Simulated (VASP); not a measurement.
# BP (P6_3mc) in VASP: further runs

Runs on BP. Level: LDA. Tasks: single point.

All numbers are computed with VASP 6.6.1; they aren't measurements. Logs are shortened: lines on timing, memory, paths and dates and some standing lists are left out, and cuts for length are marked.

### 1 The cell of the first run

It takes space group P6_3mc (No. 186, hexagonal). The conventional cell has a = 3.188 Å, b = 3.188 Å, c = 5.026 Å, α = 90.00°, β = 90.00°, γ = 120.00°. B (site symmetry 3m) has 4 P at 1.88 to 1.95 Å as nearest neighbours. P (site symmetry 3m) has 4 B at 1.88 to 1.95 Å as nearest neighbours.

Measurements of this composition are mostly on another form, of space group No. 216.

### 2 Single point, LDA (strain +0.000 along x and y, -0.050 along z, atoms carried along)

File INCAR:

```
  PREC = Accurate
  ENCUT = 520
  EDIFF = 1E-6
  ISMEAR = 0
  SIGMA = 0.05
  LREAL = F
  LASPH = T
  NELM = 100
  ALGO = Fast
  ISIF = 2
  LWAVE = F
  LCHARG = F
  GGA = CA
  NBANDS = 16
```

File KPOINTS:

```
Automatic mesh
0
Gamma
  12 12 6
```

File POSCAR:

```
BP
1.0
    3.1883156361      0.0000000000      0.0000000000
   -1.5941578181      2.7611623362      0.0000000000
    0.0000000000      0.0000000000      5.0255698535
B P
2 2
Direct
    0.6666666667      0.3333333333      0.5004073400
    0.3333333333      0.6666666667      0.0004073400
    0.6666666667      0.3333333333      0.8745926600
    0.3333333333      0.6666666667      0.3745926600
```

Potentials or basis: VASP PAW LDA potentials, release 64 (B, P).

Run with:

```bash
> cat potpaw_LDA.64/B/POTCAR potpaw_LDA.64/P/POTCAR > POTCAR
> mpirun -np 1 vasp_std > vasp.out
```

OUTCAR:

```text
PREC = Accurate
   ENCUT = 520
   EDIFF = 1E-6
   ISMEAR = 0
   LREAL = F
   LASPH = T
   NELM = 100
   ISIF = 2
   GGA = CA

 ion  position               nearest neighbor table
   1  0.667  0.333  0.500-   3 1.88   4 1.95   4 1.95   4 1.95
   2  0.333  0.667  0.000-   4 1.88   3 1.95   3 1.95   3 1.95
   3  0.667  0.333  0.875-   1 1.88   2 1.95   2 1.95   2 1.95
   4  0.333  0.667  0.375-   2 1.88   1 1.95   1 1.95   1 1.95

  LATTYP: Found a hexagonal cell.
 ALAT       =     3.1883156361
 C/A-ratio  =     1.5762460268

  Lattice vectors:

 A1 = (   3.1883156361,   0.0000000000,   0.0000000000)
 A2 = (  -1.5941578181,   2.7611623362,   0.0000000000)
 A3 = (   0.0000000000,   0.0000000000,   5.0255698535)

Analysis of symmetry for initial positions (statically):
=====================================================================
 Subroutine PRICEL returns:
 Original cell was already a primitive cell.

 Routine SETGRP: Setting up the symmetry group for a
 hexagonal supercell.

 Subroutine GETGRP returns: Found 12 space group operations
 (whereof  6 operations were pure point group operations)
 out of a pool of 24 trial point group operations.

The static configuration has the point symmetry C_3v.
 The point group associated with its full space group is C_6v.

Analysis of symmetry for dynamics (positions and initial velocities):
=====================================================================
 Subroutine PRICEL returns:
 Original cell was already a primitive cell.

 Routine SETGRP: Setting up the symmetry group for a
 hexagonal supercell.

 Subroutine GETGRP returns: Found 12 space group operations
 (whereof  6 operations were pure point group operations)
 out of a pool of 24 trial point group operations.

The dynamic configuration has the point symmetry C_3v.
 The point group associated with its full space group is C_6v.

 Subroutine INISYM returns: Found 12 space group operations
 (whereof  6 operations are pure point group operations),
 and found     1 'primitive' translations

----------------------------------------------------------------------------------------

                                     Primitive cell

  volume of cell :      44.2424

  direct lattice vectors                    reciprocal lattice vectors
     3.188315636  0.000000000  0.000000000     0.313645233  0.181083160  0.000000000
    -1.594157818  2.761162336  0.000000000     0.000000000  0.362166319  0.000000000
     0.000000000  0.000000000  5.025569854     0.000000000  0.000000000  0.198982410

  length of vectors
     3.188315636  3.188315636  5.025569854     0.362166319  0.362166319  0.198982410

  position of ions in fractional coordinates (direct lattice)
     0.666666667  0.333333333  0.500407340
     0.333333333  0.666666667  0.000407340
     0.666666667  0.333333333  0.874592660
     0.333333333  0.666666667  0.374592660

  ion indices of the primitive-cell ions
   primitive index   ion index
                 1           1
                 2           2
                 3           3
                 4           4

----------------------------------------------------------------------------------------

 KPOINTS: Automatic mesh

Automatic generation of k-mesh.
 Grid dimensions read from file:
 generate k-points for:   12   12    6

 Generating k-lattice:

  Cartesian coordinates                     Fractional coordinates (reciprocal lattice)
     0.026137103  0.015090263  0.000000000     0.083333333  0.000000000  0.000000000
     0.000000000  0.030180527  0.000000000     0.000000000  0.083333333  0.000000000
     0.000000000  0.000000000  0.033163735     0.000000000  0.000000000  0.166666667

  Length of vectors
     0.030180527  0.030180527  0.033163735

  Shift w.r.t. Gamma in fractional coordinates (k-lattice)
     0.000000000  0.000000000  0.000000000

 Subroutine IBZKPT returns following result:
 ===========================================

 Found     76 irreducible k-points:

 Following reciprocal coordinates:
            Coordinates               Weight
  0.000000  0.000000  0.000000      1.000000
  0.083333  0.000000  0.000000      6.000000
  0.166667  0.000000  0.000000      6.000000
  0.250000  0.000000  0.000000      6.000000
  0.333333  0.000000  0.000000      6.000000
  0.416667  0.000000  0.000000      6.000000
[... 16 lines left out ...]
  0.250000  0.000000  0.166667     12.000000
  0.333333  0.000000  0.166667     12.000000
 [... further k-points ...]
   k-points           NKPTS =     76   k-points in BZ     NKDIM =     76   number of bands    NBANDS=     16
   number of dos      NEDOS =    301   number of ions     NIONS =      4
   total plane-waves  NPLWV =  23040
   dimension x,y,z NGX =    24 NGY =   24 NGZ =   40
   dimension x,y,z NGXF=    48 NGYF=   48 NGZF=   80
   ions per type =               2   2
   NGX,Y,Z   is equivalent  to a cutoff of  12.51, 12.51, 13.23 a.u.
   NGXF,Y,Z  is equivalent  to a cutoff of  25.03, 25.03, 26.46 a.u.
 SYSTEM =  unknown system
   PREC   = accura    normal or accurate (medium, high low for compatibility)
   ISTART =      0    job   : 0-new  1-cont  2-samecut
   ICHARG =      2    charge: 1-file 2-atom 10-const
   ISPIN  =      1    spin polarized calculation?
   LNONCOLLINEAR =      F non collinear calculations
   LSORBIT =      F    spin-orbit coupling
   LASPH  =      T    aspherical Exc in radial PAW
   ENCUT  =  520.0 eV  38.22 Ry    6.18 a.u.   5.93  5.93  9.34*2*pi/ulx,y,z
   NELM   =    100;   NELMIN=  2; NELMDL= -5     # of ELM steps
   EDIFF  = 0.1E-05   stopping-criterion for ELM
   LREAL  =      F    real-space projection
   EDIFFG = 0.1E-04   stopping-criterion for IOM
   NSW    =      0    number of steps for IOM
   IBRION =     -1    ionic relax: 0-MD 1-quasi-New 2-CG
   NFREE  =      0    steps in history (QN), initial steepest desc. (CG)
   ISIF   =      2    stress and relaxation
   ISYM   =      2    0-nonsym 1-usesym 2-fastsym
   POTIM  = 0.5000    time-step for ionic-motion
   TEBEG  =    0.0;   TEEND  =   0.0 temperature during run
   PSTRESS=    0.0 pullay stress
   NELECT =      16.0000    total number of electrons
   NUPDOWN=      -1.0000    fix difference up-down
   EMIN   =  10.00;   EMAX   =-10.00  energy-range for DOS
   EFERMI =   0.00;   METHOD = LEGACY
   ISMEAR =     0;   SIGMA  =   0.05  broadening in eV -4-tet -1-fermi 0-gaus
   EFERMI_NEDOS =   21; number of points for ismear=-14 and -15
   IALGO  =     68    algorithm
   IMIX   =      4    mixing-type and parameters
     AMIX     =   0.40;   BMIX     =  1.00
     AMIX_MAG =   1.60;   BMIX_MAG =  1.00
  volume/ion in A,a.u.               =      11.06        74.64
  Fermi-wavevector in a.u.,A,eV,Ry     =   1.166367  2.204114 18.509536  1.360412
  Thomas-Fermi vector in A             =   2.302881
   LORBIT       =      0    0 simple, 1 ext, 2 COOP (PROOUT), +10 PAW based schemes
   GGA     = CA    functional components
   LHFCALC =     F    Hartree Fock is set to
   AEXX    =    0.0000 exact exchange contribution
   IVDW    =     0    specifies the selected vdW correction
   LEPSILON=     F    determine dielectric tensor
   LRPA    =     F    only Hartree local field effects (RPA)
 non-spin polarized calculation
 RMM-DIIS sequential band-by-band and
 Gauss-broadening in eV      SIGMA  =   0.05
  energy-cutoff  :      520.00
  volume of cell :       44.24
 maximum number of plane-waves:      1206
 NGX is ok and might be reduce to    24
   NGX = 11   NGY = 11   NGZ = 19

 number of electron      16.0000001 magnetization

 Free energy of the ion-electron system (eV)
  ---------------------------------------------------
  ext. energy  EPLUGINS =         0.00000000
  ---------------------------------------------------
  free energy    TOTEN  =       -28.61647298 eV

  energy without entropy =      -28.61647298  energy(sigma->0) =      -28.61647298

 E-fermi :   8.6636     XC(G=0): -11.3058

 val. band max:        8.4351984415   @ k =   0.0000   0.0000   0.0000
 cond. band min:       9.0755246765   @ k =   0.5000   0.0000   0.0000
 fundamental gap:      0.6403262350
 Fermi energy:         8.6636176153

 k-point     1 :       0.0000    0.0000    0.0000
  band No.  band energies     occupation
      1      -7.8315      2.00000
      2      -3.9111      2.00000
      3      -1.3674      2.00000
      4       5.8111      2.00000
      5       5.8111      2.00000
      6       7.9912      2.00000
[... 8 lines left out ...]
     15      17.0470      0.00000
     16      17.3429      0.00000

 k-point     2 :       0.0833    0.0000    0.0000
  band No.  band energies     occupation
      1      -7.7191      2.00000
      2      -3.8097      2.00000
      3      -1.2707      2.00000
      4       5.0739      2.00000
      5       5.5627      2.00000
      6       7.7465      2.00000
[... 8 lines left out ...]
     15      16.5192      0.00000
     16      17.3660      0.00000

 k-point     3 :       0.1667    0.0000    0.0000
  band No.  band energies     occupation
      1      -7.3844      2.00000
      2      -3.5135      2.00000
      3      -0.9901      2.00000
      4       3.5508      2.00000
      5       5.0140      2.00000
      6       6.5619      2.00000
[... 8 lines left out ...]
     15      15.7954      0.00000
     16      17.0130      0.00000

 k-point     4 :       0.2500    0.0000    0.0000
  band No.  band energies     occupation
      1      -6.8357      2.00000
      2      -3.0591      2.00000
      3      -0.5747      2.00000
      4       1.9607      2.00000
      5       4.4376      2.00000
      6       5.0056      2.00000
[... 8 lines left out ...]
     15      17.0388      0.00000
     16      17.7200      0.00000
[... 324 lines left out ...]
 k-point    22 :       0.1667    0.0000    0.1667
  band No.  band energies     occupation
      1      -7.2465      2.00000
      2      -4.1889      2.00000
      3      -0.0953      2.00000
      4       3.6891      2.00000
      5       5.1342      2.00000
      6       5.8973      2.00000
[... 8 lines left out ...]
     15      16.1908      0.00000
     16      17.4212      0.00000

 k-point    23 :       0.2500    0.0000    0.1667
  band No.  band energies     occupation
      1      -6.6995      2.00000
      2      -3.7035      2.00000
      3       0.2057      2.00000
      4       2.1760      2.00000
      5       4.3763      2.00000
      6       4.5601      2.00000
[... 8 lines left out ...]
     15      16.8393      0.00000
     16      18.1293      0.00000

 k-point    24 :       0.3333    0.0000    0.1667
  band No.  band energies     occupation
      1      -5.9619      2.00000
      2      -3.1304      2.00000
      3      -0.1071      2.00000
      4       1.5868      2.00000
      5       2.8526      2.00000
      6       4.0967      2.00000
[... 8 lines left out ...]
     15      18.2749      0.00000
     16      18.6660      0.00000

 [... further k-points ...]

------------------------ aborting loop because EDIFF is reached ----------------------------------------

  FORCE on cell =-STRESS in cart. coord.  units (eV):
  Direction    XX          YY          ZZ          XY          YZ          ZX
  --------------------------------------------------------------------------------------
  -------------------------------------------------------------------------------------
  Total       -1.2105054     -1.2105054      6.5667104      0.0000000      0.0000000      0.0000000
  in kB      -43.8367917    -43.8367917    237.8043969      0.0000000      0.0000000      0.0000000
  external PRESSURE =      50.0436045 kB  Pullay stress =       0.0000000 kB

 VOLUME and BASIS-vectors are now :
 -----------------------------------------------------------------------------
  energy-cutoff  :      520.00
  volume of cell :       44.24
      direct lattice vectors                 reciprocal lattice vectors
     3.188315636  0.000000000  0.000000000     0.313645233  0.181083160  0.000000000
    -1.594157818  2.761162336  0.000000000     0.000000000  0.362166319  0.000000000
     0.000000000  0.000000000  5.025569854     0.000000000  0.000000000  0.198982410

 POSITION                                       TOTAL-FORCE (eV/Angst)
 -----------------------------------------------------------------------------------
      1.59416      0.92039      2.51483         0.000000      0.000000     -0.577750
     -0.00000      1.84077      0.00205        -0.000000     -0.000000     -0.577750
      1.59416      0.92039      4.39533        -0.000000      0.000000      0.577750
     -0.00000      1.84077      1.88254         0.000000     -0.000000      0.577750
 -----------------------------------------------------------------------------------
    total drift:                               -0.000000      0.000000      0.000071

  FREE ENERGIE OF THE ION-ELECTRON SYSTEM (eV)
  ---------------------------------------------------
  free  energy   TOTEN  =       -28.6164729810 eV

  energy  without entropy=      -28.6164729810  energy(sigma->0) =      -28.61647298
```

It took 16 s on 1 thread of Intel Xeon 6975P-C (Granite Rapids), shared host; peak memory 0.16 GiB.

Results:

| Item | Value |
| --- | --- |
| Free energy | -28.6165 eV |
| Pressure | 5.0 GPa |
| Largest force | 0.578 eV/Å |
| Band gap on the k mesh | 0.64 eV, indirect (least direct gap 2.29 eV) |

Forces in eV/Å, atoms in the order of the input:
```
B    0.000  0.000 -0.578
B    0.000  0.000 -0.578
P    0.000  0.000  0.578
P    0.000  0.000  0.578
```

Levels at points of the mesh, in eV from the valence-band top:
| k point | band 4 | band 5 | band 6 | band 7 | band 8 | band 9 | band 10 | band 11 | band 12 | band 13 |
| --- | --- | --- | --- | --- | --- | --- | --- | --- | --- | --- |
| (0.00, 0.00, 0.00) | -2.62 | -2.62 | -0.44 | 0.00 | 0.00 | 2.29 | 2.29 | 2.64 | 4.17 | 5.89 |
| (0.50, 0.00, 0.00) | -7.11 | -6.90 | -4.86 | -4.66 | -2.03 | 0.64 | 3.83 | 4.12 | 4.76 | 7.70 |
| (0.00, 0.00, 0.50) | -5.06 | -1.64 | -1.64 | -1.64 | -1.64 | 3.31 | 3.31 | 3.92 | 3.92 | 3.92 |
| (0.50, 0.00, 0.50) | -9.37 | -3.78 | -3.78 | -3.26 | -3.26 | 1.89 | 1.89 | 3.13 | 3.13 | 8.01 |

A k mesh can miss the band edges.

### 3 Single point, LDA (strain -0.025 along x and y, -0.050 along z, atoms carried along)

File INCAR:

```
SYSTEM = BP
PREC = Accurate
ENCUT = 520
EDIFF = 1E-7
ISMEAR = 0
SIGMA = 0.05
LREAL = .False.
LASPH = .True.
NELM = 100
ALGO = Normal
ISIF = 2
LWAVE = .False.
LCHARG = .True.
LELF = .True.
LVHAR = .True.
NBANDS = 16
```

File KPOINTS:

```
Automatic mesh
0
Gamma
  12 12 6
  0 0 0
```

POSCAR: that of step 2 with these lines changed.

```diff
@@ -2,4 +2,4 @@
 1.0
-    3.1883156361      0.0000000000      0.0000000000
-   -1.5941578181      2.7611623362      0.0000000000
+    3.1086077452      0.0000000000      0.0000000000
+   -1.5543038726      2.6921332778      0.0000000000
     0.0000000000      0.0000000000      5.0255698535
```

Potentials or basis: VASP PAW LDA potentials, release 64 (B, P).

Run with:

```bash
> cat potpaw_LDA.64/B/POTCAR potpaw_LDA.64/P/POTCAR > POTCAR
> mpirun -np 1 vasp_std > vasp.out
```

Run time: 17 s. Hardware: 1 thread of Intel Xeon 6975P-C (Granite Rapids), shared host; peak memory 0.16 GiB.

Results (log left out):

| Item | Value |
| --- | --- |
| Free energy | -28.5836 eV |
| Pressure | 15.0 GPa |
| Largest force | 0.293 eV/Å |
| Band gap on the k mesh | 0.48 eV, indirect (least direct gap 2.55 eV) |

Forces on the atoms (eV/Å):
```
B    0.000  0.000 -0.293
B    0.000  0.000 -0.293
P    0.000  0.000  0.293
P    0.000  0.000  0.293
```

Stress tensor (GPa, compression positive):
```
 9.70  0.00  0.00
 0.00  9.70  0.00
 0.00  0.00 25.69
```

Levels at points of the mesh, in eV from the valence-band top:
| k point | band 6 | band 7 | band 8 | band 9 | band 10 | band 11 |
| --- | --- | --- | --- | --- | --- | --- |
| (0.00, 0.00, 0.00) | -0.46 | 0.00 | 0.00 | 2.55 | 2.55 | 3.33 |
| (0.50, 0.00, 0.00) | -4.91 | -4.83 | -2.17 | 0.76 | 3.72 | 4.30 |
| (0.00, 0.00, 0.50) | -1.55 | -1.55 | -1.55 | 3.81 | 3.81 | 4.11 |
| (0.50, 0.00, 0.50) | -3.86 | -3.47 | -3.47 | 2.00 | 2.00 | 2.90 |

Caveat: so large a pressure means that the cell lies far from this level's equilibrium, or that cutoff or potentials fall short. A k mesh can miss the band edges.
